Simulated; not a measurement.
The system is CsI.

```
Cs I
1.0
     4.56670    0.00000    0.00000
     0.00000    4.56670    0.00000
     0.00000    0.00000    4.56670
Cs I
1 1
Cartesian
  0.0000 0.0000 0.0000
  2.2833 2.2833 2.2833
```

Base run:

- Program: an electronic-structure code
- Functional: r2SCAN
- Potentials or basis: all-electron LAPW, scalar-relativistic
- Cutoff: 90 eV (chosen from the basis error)
- Basis error allowed: 0.001 eV/atom
- k mesh: 6 × 6 × 6
- Occupations: fermi-dirac, width 0.05 eV
- Spin: no spin polarisation

Its results: band gap on the k mesh 4.62 eV, indirect (least direct gap 4.70 eV); pressure 0.4 GPa.

Task: The run is repeated on the same cell with these changes: functional from r2SCAN to PBEsol. What comes out?

Result: Band gap on the k mesh 3.72 eV, indirect (least direct gap 3.80 eV); pressure -0.5 GPa.

r2SCAN gives the wider gap, since meta-GGAs in the generalised Kohn-Sham scheme recover part of the derivative discontinuity.

Caveats: spin-orbit coupling is left out, which moves the levels of the heavy elements.

Wall times with 2 atoms in the input: r2SCAN band structure, 19 s; PBEsol band structure, 20 s. They ran on one thread of Intel Xeon at 2.5 GHz (Skylake/Cascade Lake). The times give a sense of scale, and aren't a controlled comparison. The hosts were shared, so the times are rough. The program was a development build.
